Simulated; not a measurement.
# CrBrO: searching below the plain SCF

Plain starts of CrBrO have been run. Do the further runs listed below go lower? CrBrO is taken in the deposited crystal structure (space group Pmmn), 6 atoms in the cell. Source: COD entry 1534386; the sample's temperature and pressure aren't taken into account.

Method: DFT PBE+U, PAW, plane waves, scalar-relativistic; U − J = 3.7 eV on Cr d.

## (1) The structure to begin with

It takes space group Pmmn (No. 59, orthorhombic). Conventional cell: a = 3.232 Å, b = 3.863 Å, c = 8.360 Å, α = 90.00°, β = 90.00°, γ = 90.00°. Cr (site symmetry mm2) has 4 O at 1.98 to 2.01 Å and 2 Br at 2.44 Å as nearest neighbours. O (site symmetry mm2) has 4 Cr at 1.98 to 2.01 Å as nearest neighbours. Around Br (site symmetry mm2) lie 2 Cr at 2.44 Å.

Structure file:

```cif
data_structure
_symmetry_space_group_name_H-M 'Pmmn:1'
_symmetry_Int_Tables_number 59
_cell_length_a 3.2320
_cell_length_b 3.8630
_cell_length_c 8.3600
_cell_angle_alpha 90.000
_cell_angle_beta 90.000
_cell_angle_gamma 90.000
_cell_volume 104.38
loop_
_atom_site_label
_atom_site_type_symbol
_atom_site_symmetry_multiplicity
_atom_site_Wyckoff_symbol
_atom_site_fract_x
_atom_site_fract_y
_atom_site_fract_z
_atom_site_occupancy
Cr1 Cr 2 a 0.50000 0.50000 0.10200 1
O1 O 2 b 0.00000 0.50000 0.96500 1
Br1 Br 2 b 0.00000 0.50000 0.32000 1
```

Labels such as Br6 number the atoms in the order of the input file.

Known so far: 8 plain starts ended in 3 states. The lowest came from “spin on, no moments given (the program may seed its own), plain SCF”: ferromagnetic, site moments Cr1 2.50, Cr2 2.50 μB, total 6.00 μB per cell, a gap of 1.28 eV on the k-mesh, free energy -13455.7206 eV.

Runs to come: parallel moments, default search for lower states; opposed moments +-, default search for lower states; whole orbital fillings typed, symmetry off, plain SCF; the moments typed in its input, symmetry off, plain SCF; the moments typed in its input, standard search for lower states.

A plain SCF has the search for lower states switched off and ends at the first converged state. The default search runs further SCF cycles only where the state itself hints at a lower one. The standard and full searches may also try other magnetic orders and fillings, and need not reach the lowest state. With a search on, the program may also reshape the start on open shells. Ends within 0.2 meV/atom and 0.1 μB count as one state.

Moments by site are taken inside atomic spheres; the rest lies between them.

## (2) Parallel moments, default search for lower states

input.yaml reads:

```yaml
crystal:
  lattice:
    - [3.232, 0.0, 0.0]
    - [0.0, 3.863, 0.0]
    - [0.0, 0.0, 8.36]
  atoms:
    - { symbol: Cr, position: [0.5, 0.5, 0.102], spin: 3.0 }
    - { symbol: Cr, position: [0.0, 0.0, 0.898], spin: 3.0 }
    - { symbol: O, position: [0.0, 0.5, 0.965] }
    - { symbol: O, position: [0.5, 0.0, 0.035] }
    - { symbol: Br, position: [0.0, 0.5, 0.32] }
    - { symbol: Br, position: [0.5, 0.0, 0.68] }
magnetization:
  spin_polarized: true
hamiltonian:
  xc: pbe
  pseudopotentials: { kind: paw }
  hubbard: { sites: [{ species: Cr, l: d, u_eff: 3.7 }] }
basis:
  ecutwfc: 420
kpoints:
  mp_grid: { grid: [7, 6, 3] }
scf:
  occupations: { method: gaussian, width: 0.05 }
output:
  forces: true
  stress: true
```

The log of the run, cut to the lines that bear on the results:

```text
Cr: projections on atomic orbitals take those of the free atom [Ne] 3s2 3p6 3d5 4s1, of charge +0.00 (hamiltonian.pseudopotentials.projection_atoms); the dataset's partial waves leave at most 7.0e-7 of an orbital's norm unspanned inside its sphere
O: projections on atomic orbitals take those of the free atom [He] 2s2 2p4, of charge +0.00 (hamiltonian.pseudopotentials.projection_atoms); the dataset's partial waves leave at most 1.9e-8 of an orbital's norm unspanned inside its sphere
Br: projections on atomic orbitals take those of the free atom [Ar 3d10] 4s2 4p5, of charge +0.00 (hamiltonian.pseudopotentials.projection_atoms); the dataset's partial waves leave at most 2.8e-6 of an orbital's norm unspanned inside its sphere
[...]
Pseudopotentials: kind: paw
Pseudopotential: Cr, paw, valence charge 14, recommended cutoff 420 eV (normal), Cr.paw
Pseudopotential: O, paw, valence charge 6, recommended cutoff 420 eV (normal), O.paw
Pseudopotential: Br, paw, valence charge 7, recommended cutoff 420 eV (normal), Br.paw
Functional definition: PBE
[...]
Crystal: 6 atoms, lattice volume = 104.376 Å³
Basis set: ecut = 420 eV, 2061 PW (Γ), exchange–correlation on 48×54×120 points (8 copies of the dense FFT grid, shifted against one another)
Bands: 36, of which v1, the nominal top of the filled ones, is band 27 counted from 1 (26 counted from 0)
Symmetry: 8 space group operations
[...]
spin=Collinear: Resta preconditioning applied to the charge; magnetization (m = ρ↑ − ρ↓) channel mixes plain (no charge-response kernel on spin).
[...]
spin-set hold released at iteration 15 (site moments contracting): the magnetisation degrees of freedom join the quasi-Newton model from the next iteration; the mixer history was flushed
[...]
SCF iter  23: F=-13455.720591 eV  HF=-13455.720591 eV  |F-HF|=1.43e-9  |Δ(HF+E_count)|=   1.89e-8  Δρ=3.57e-7 (↑3.57e-7 ↓2.42e-7)  dr2=1.63e-9  dr2_m=2.37e-11  M=6.000 μB ∫|m|=6.570 μB  ethr=1.29e-11  ⟨swp⟩=1.8  Hψ=7009  notcnv=0
[...]
SCF converged after 23 iterations
an eigenvalue changed by more than its tolerance at an iteration that met the thresholds in force, so the SCF went on 2 times, its first undamped step at iteration 21: the last check found none over its tolerance
Magnetization: 6.0000 μB (30.0000 up, 24.0000 down)
Absolute magnetization: 6.5661 μB (∫|ρ↑−ρ↓|, with the PAW one-centre terms)
Spin contamination: 0.1003 ħ² per cell (⟨S²⟩ above its minimum at these occupations)
Per-site moments (μB) at R_I (Å): [(2.496753174165058, 0.817043062255748), (2.4967531741650584, 0.817043062255748), (-0.05621558865589818, 0.817043062255748), (-0.056215588655898166, 0.817043062255748), (-0.042607868426621086, 1.0047478308157725), (-0.04260786842662117, 1.0047478308157725)]
Free energy (F): -13455.720591 eV
[...]
E sigma→0 (E₀):  -13455.720591 eV
Fermi energy:    7.454146 eV
[... 30 lines left out: energy terms, forces, stress ...]
Occupation matrices written to <dir>
```

It took 22 s on 2 threads of an Arm CPU, shared host; peak memory 0.57 GiB.

Nothing new: the 23 iterations lead to the state found in step 1 (ferromagnetic).

## (3) Opposed moments +-, default search for lower states

Edit input.yaml of step 2 so:

```diff
@@ -7,3 +7,3 @@
     - { symbol: Cr, position: [0.5, 0.5, 0.102], spin: 3.0 }
-    - { symbol: Cr, position: [0.0, 0.0, 0.898], spin: 3.0 }
+    - { symbol: Cr, position: [0.0, 0.0, 0.898], spin: -3.0 }
     - { symbol: O, position: [0.0, 0.5, 0.965] }
```

The log of the run, cut to the lines that bear on the results:

```text
[... 16 lines as in an earlier run ...]
Symmetry: 4 space group operations
Space group: Pmm2 (ITA 25), of the structure as read, at distance tolerance 4.7e-5 Å
Magnetic group: BNS 59.408 (UNI 506), of the structure as read, at distance tolerance 4.7e-5 Å
k-points: 32 of 126 (time reversal used)
[... 8 lines as in an earlier run ...]
Starting moments: Σ|m| = 6 μB on 2 of 6 sites
Starting magnetic order: antiferromagnet; an inversion exchanges its spin sublattices: spin-degenerate at every k-point
[... 2 lines as in an earlier run ...]
[...]
SCF iter   1: F=—  HF=-13452.993941 eV  |F-HF|=—  |Δ(HF+E_count)|=         —  Δρ=2.88e-2 (↑2.88e-2 ↓2.88e-2)  dr2=1.51e0  dr2_m=4.73e-1  M=-0.000 μB ∫|m|=7.037 μB  β_m=1.00  ethr=2.75e-3  ⟨swp⟩=1.1  Hψ=12165  notcnv=0
[...]
[... 1 line as in an earlier run ...]
[...]
spin-set hold released at iteration 15 (site moments contracting): the magnetisation degrees of freedom join the quasi-Newton model from the next iteration; the mixer history was flushed
[...]
WARN: an SCF from ferromagnetic starting moments (-3.00, -3.00, 0.00, 0.00, 0.00, 0.00 Bohr magnetons, atom by atom) was not made, by what the run has read of turns of its moments that order reads lower: the deck asks for what bars it, or types moments that do [...]
Absolute magnetization: 6.5053 μB (∫|ρ↑−ρ↓|, with the PAW one-centre terms)
Spin contamination: 3.0807 ħ² per cell (⟨S²⟩ above its minimum at these occupations)
Per-site moments (μB) at R_I (Å): [(2.469639869094255, 0.817043062255748), (-2.469639840037115, 0.817043062255748), (-0.001102151231680292, 0.817043062255748), (0.001102149136265095, 0.817043062255748), (-0.04018817235948665, 1.0047478308157725), (0.04018815641756565, 1.0047478308157725)]
Free energy (F): -13455.685955 eV
[...]
E sigma→0 (E₀):  -13455.685955 eV
Fermi energy:    7.500629 eV
[...]
--- Forces (eV/Å), atoms counted from 1 ---
  atom   1  Cr     0.00000000    -0.00000000    -0.18360138
  atom   2  Cr     0.00000000     0.00000000     0.18360100
  atom   3  O      0.00000000    -0.00000000    -1.40135902
  atom   4  O      0.00000000     0.00000000     1.40135907
  atom   5  Br     0.00000000     0.00000000     0.75939601
  atom   6  Br     0.00000000    -0.00000000    -0.75939615
[...]
--- Stress (GPa, compression-positive) ---
       11.901065       0.000000      -0.000000
        0.000000       4.380647       0.000000
       -0.000000       0.000000       8.544408
  P = ⅓ Tr σ = 8.2754 GPa (82.754 kbar)
Occupation matrices written to <dir>
```

Caution: the run may have ended on a state that is not the lowest.

It took 34 s on 2 threads of an Arm CPU, shared host; peak memory 0.52 GiB.

Result: antiferromagnetic (magnetic neighbours of Cr1 with a moment over 0.3 of its own that point the other way: 4 of 4 at 3.04 Å, 0 of 2 at 3.23 Å), site moments Cr1 2.47, Cr2 -2.47 μB, total 0.00 μB per cell, a gap of 1.91 eV on the k-mesh. Against step 1, the lowest until now, it is 5.8 meV/atom higher.

## (4) Whole orbital fillings typed, random choice 1 of orbitals (Cr1 5 up 0 down, Cr2 4 up 0 down), symmetry off, plain SCF

input.yaml reads:

```yaml
crystal:
  lattice:
    - [3.232, 0.0, 0.0]
    - [0.0, 3.863, 0.0]
    - [0.0, 0.0, 8.36]
  atoms:
    - { symbol: Cr, position: [0.5, 0.5, 0.102], spin: 3.0 }
    - { symbol: Cr, position: [0.0, 0.0, 0.898], spin: 3.0 }
    - { symbol: O, position: [0.0, 0.5, 0.965] }
    - { symbol: O, position: [0.5, 0.0, 0.035] }
    - { symbol: Br, position: [0.0, 0.5, 0.32] }
    - { symbol: Br, position: [0.5, 0.0, 0.68] }
  symmetry: { detect: false, time_reversal: true }
magnetization:
  spin_polarized: true
hamiltonian:
  xc: pbe
  pseudopotentials: { kind: paw }
  hubbard:
    sites:
      - { site: 0, l: d, u_eff: 3.7, starting_ns: [{ spin: up, occupation_matrix: s0up }, { spin: down, occupation_matrix: s0down }] }
      - { site: 1, l: d, u_eff: 3.7, starting_ns: [{ spin: up, occupation_matrix: s1up }, { spin: down, occupation_matrix: s1down }] }
    occupation_matrices:
      s0up:
        matrix:
          - [0.999999, 0.0, 0.0, 0.0, 0.0]
          - [0.0, 0.999999, 0.0, 0.0, 0.0]
          - [0.0, 0.0, 0.999999, 0.0, 0.0]
          - [0.0, 0.0, 0.0, 0.999999, 0.0]
          - [0.0, 0.0, 0.0, 0.0, 0.999999]
      s0down:
        matrix:
          - [1.0e-06, 0.0, 0.0, 0.0, 0.0]
          - [0.0, 1.0e-06, 0.0, 0.0, 0.0]
          - [0.0, 0.0, 1.0e-06, 0.0, 0.0]
          - [0.0, 0.0, 0.0, 1.0e-06, 0.0]
          - [0.0, 0.0, 0.0, 0.0, 1.0e-06]
      s1up:
        matrix:
          - [0.999999, 0.0, 0.0, 0.0, 0.0]
          - [0.0, 1.0e-06, 0.0, 0.0, 0.0]
          - [0.0, 0.0, 0.999999, 0.0, 0.0]
          - [0.0, 0.0, 0.0, 0.999999, 0.0]
          - [0.0, 0.0, 0.0, 0.0, 0.999999]
      s1down:
        matrix:
          - [1.0e-06, 0.0, 0.0, 0.0, 0.0]
          - [0.0, 1.0e-06, 0.0, 0.0, 0.0]
          - [0.0, 0.0, 1.0e-06, 0.0, 0.0]
          - [0.0, 0.0, 0.0, 1.0e-06, 0.0]
          - [0.0, 0.0, 0.0, 0.0, 1.0e-06]
basis:
  ecutwfc: 420
kpoints:
  mp_grid: { grid: [7, 6, 3] }
scf:
  occupations: { method: gaussian, width: 0.05 }
  lower_state_search: "off"
  max_iter: 200
output:
  forces: true
  stress: true
```

The log of the run, cut to the lines that bear on the results:

```text
[... 16 lines as in an earlier run ...]
Symmetry: 1 space group operations
k-points: 64 of 126 (time reversal used)
[... 8 lines as in an earlier run ...]
Starting moments: Σ|m| = 6 μB on 2 of 6 sites
[... 2 lines as in an earlier run ...]
[...]
SCF iter   1: F=—  HF=-13452.423736 eV  |F-HF|=—  |Δ(HF+E_count)|=         —  Δρ=3.48e-2 (↑3.48e-2 ↓2.94e-2)  dr2=1.58e0  dr2_m=6.11e-1  M=6.000 μB ∫|m|=7.348 μB  β_m=1.00  ethr=2.88e-3  ⟨swp⟩=1.0  Hψ=24779  notcnv=0
[...]
spin=Collinear: Kerker preconditioning applied to the charge; magnetization (m = ρ↑ − ρ↓) channel mixes plain (no charge-response kernel on spin).
[...]
spin-set hold released at iteration 15 (site moments contracting): the magnetisation degrees of freedom join the quasi-Newton model from the next iteration; the mixer history was flushed
[...]
Free energy (F): -13455.720591 eV
[...]
E sigma→0 (E₀):  -13455.720591 eV
Fermi energy:    7.454242 eV
[... 17 lines left out: energy terms ...]
--- Specified on-site occupations, and those of the state reported ---
  electrons in the specified blocks: 9.0000 specified, 8.8200 found
  site 0 (l=d) ↑: largest change of an orbital's occupation 0.6568; electrons 5.0000 specified, 3.7082 found; spectral distance 0.8855
  site 1 (l=d) ↑: largest change of an orbital's occupation 0.6568; electrons 4.0000 specified, 3.7082 found; spectral distance 0.6859
  site 1 (l=d) ↓: largest change of an orbital's occupation 0.2518; electrons 0.0000 specified, 0.7018 found; spectral distance 0.3561
  site 0 (l=d) ↓: largest change of an orbital's occupation 0.2518; electrons 0.0000 specified, 0.7018 found; spectral distance 0.3561
[... 13 lines left out: forces, stress ...]
Occupation matrices written to <dir>
```

It took 72 s on 2 threads of an Arm CPU, shared host; peak memory 0.67 GiB.

Nothing new: the 27 iterations lead to the state found in step 1 (ferromagnetic).

## (5) The moments typed in its input, symmetry off, plain SCF

input.yaml reads:

```yaml
crystal:
  lattice:
    - [3.232, 0.0, 0.0]
    - [0.0, 3.863, 0.0]
    - [0.0, 0.0, 8.36]
  atoms:
    - { symbol: Cr, position: [0.5, 0.5, 0.102], spin: 3.0 }
    - { symbol: Cr, position: [0.0, 0.0, 0.898], spin: 3.0 }
    - { symbol: O, position: [0.0, 0.5, 0.965] }
    - { symbol: O, position: [0.5, 0.0, 0.035] }
    - { symbol: Br, position: [0.0, 0.5, 0.32] }
    - { symbol: Br, position: [0.5, 0.0, 0.68] }
  symmetry: { detect: false, time_reversal: true }
magnetization:
  spin_polarized: true
hamiltonian:
  xc: pbe
  pseudopotentials: { kind: paw }
  hubbard: { sites: [{ species: Cr, l: d, u_eff: 3.7 }] }
basis:
  ecutwfc: 420
kpoints:
  mp_grid: { grid: [7, 6, 3] }
scf:
  occupations: { method: gaussian, width: 0.05 }
  lower_state_search: "off"
output:
  forces: true
  stress: true
```

The log of the run, cut to the lines that bear on the results:

```text
[... 26 lines as in an earlier run ...]
Starting moments: Σ|m| = 6 μB on 2 of 6 sites
[... 2 lines as in an earlier run ...]
[...]
SCF iter   1: F=—  HF=-13453.429749 eV  |F-HF|=—  |Δ(HF+E_count)|=         —  Δρ=4.10e-2 (↑4.10e-2 ↓4.08e-2)  dr2=1.38e0  dr2_m=1.30e0  M=6.000 μB ∫|m|=7.165 μB  β_m=0.30  ethr=2.49e-3  ⟨swp⟩=1.0  Hψ=24770  notcnv=0
[...]
[... 1 line as in an earlier run ...]
spin-set hold released at iteration 1 (the charge has settled, or the pull on large starting moments outlasts its swing): the magnetisation degrees of freedom join the quasi-Newton model from the next iteration; the mixer history was flushed
[...]
[... 1 line as in an earlier run ...]
[...]
SCF iter  12: F=-13455.720591 eV  HF=-13455.720591 eV  |F-HF|=2.81e-9  |Δ(HF+E_count)|=   1.83e-8  Δρ=2.38e-6 (↑2.38e-6 ↓1.14e-6)  dr2=1.13e-8  dr2_m=8.21e-10  M=6.000 μB ∫|m|=6.570 μB  ethr=1.85e-10  ⟨swp⟩=2.8  Hψ=17120  notcnv=0
[...]
SCF converged after 12 iterations
Magnetization: 6.0000 μB (30.0000 up, 24.0000 down)
Absolute magnetization: 6.5661 μB (∫|ρ↑−ρ↓|, with the PAW one-centre terms)
Spin contamination: 0.1003 ħ² per cell (⟨S²⟩ above its minimum at these occupations)
Per-site moments (μB) at R_I (Å): [(2.496755967451384, 0.817043062255748), (2.496753452329998, 0.817043062255748), (-0.056219784877409515, 0.817043062255748), (-0.056218182154222265, 0.817043062255748), (-0.04260899293389455, 1.0047478308157725), (-0.04260942491207369, 1.0047478308157725)]
Free energy (F): -13455.720591 eV
[...]
E sigma→0 (E₀):  -13455.720591 eV
Fermi energy:    7.454175 eV
[... 30 lines left out: energy terms, forces, stress ...]
Occupation matrices written to <dir>
```

It took 35 s on 2 threads of an Arm CPU, shared host; peak memory 0.68 GiB.

The run ends in the same state as step 1 (ferromagnetic); it took 12 iterations.

## (6) The moments typed in its input, standard search for lower states

Edit input.yaml of step 5 so:

```diff
@@ -12,3 +12,2 @@
     - { symbol: Br, position: [0.5, 0.0, 0.68] }
-  symmetry: { detect: false, time_reversal: true }
 magnetization:
@@ -25,3 +24,3 @@
   occupations: { method: gaussian, width: 0.05 }
-  lower_state_search: "off"
+  lower_state_search: standard
 output:
```

The log of the run, cut to the lines that bear on the results:

```text
[... 3 lines as in an earlier run ...]
the run goes by scf.lower_state_search standard: where its kind and settings allow, a search for a lower-energy state can add stability tests and further SCF calculations, which can take several times, in some runs tens of times, as long as the SCF (see the manual's entry of the key); [...]
[... 25 lines as in an earlier run ...]
Starting moments: Σ|m| = 6 μB on 2 of 6 sites
[... 3 lines as in an earlier run ...]
SCF iter   1: F=—  HF=-13453.124563 eV  |F-HF|=—  |Δ(HF+E_count)|=         —  Δρ=3.01e-2 (↑3.01e-2 ↓2.58e-2)  dr2=1.41e0  dr2_m=4.63e-1  M=6.000 μB ∫|m|=7.151 μB  β_m=1.00  ethr=2.54e-3  ⟨swp⟩=1.0  Hψ=12344  notcnv=0
[... 2 lines as in an earlier run ...]
[...]
spin-set hold released at iteration 15 (site moments contracting): the magnetisation degrees of freedom join the quasi-Newton model from the next iteration; the mixer history was flushed
[...]
SCF iter  23: F=-13455.720591 eV  HF=-13455.720591 eV  |F-HF|=1.43e-9  |Δ(HF+E_count)|=   1.89e-8  Δρ=3.57e-7 (↑3.57e-7 ↓2.42e-7)  dr2=1.63e-9  dr2_m=2.37e-11  M=6.000 μB ∫|m|=6.570 μB  ethr=1.29e-11  ⟨swp⟩=1.8  Hψ=7009  notcnv=0
[...]
SCF converged after 23 iterations
[... 1 line as in an earlier run ...]
Magnetization: 6.0000 μB (30.0000 up, 24.0000 down)
Absolute magnetization: 6.5661 μB (∫|ρ↑−ρ↓|, with the PAW one-centre terms)
Spin contamination: 0.1003 ħ² per cell (⟨S²⟩ above its minimum at these occupations)
Per-site moments (μB) at R_I (Å): [(2.496753174165058, 0.817043062255748), (2.4967531741650584, 0.817043062255748), (-0.05621558865589818, 0.817043062255748), (-0.056215588655898166, 0.817043062255748), (-0.042607868426621086, 1.0047478308157725), (-0.04260786842662117, 1.0047478308157725)]
Free energy (F): -13455.720591 eV
[...]
E sigma→0 (E₀):  -13455.720591 eV
Fermi energy:    7.454146 eV
[... 30 lines left out: energy terms, forces, stress ...]
Occupation matrices written to <dir>
```

It took 22 s on 2 threads of an Arm CPU, shared host; peak memory 0.57 GiB.

This is the state of step 1 again (ferromagnetic), after 23 iterations.

(Part 1 of 2 ends here.)
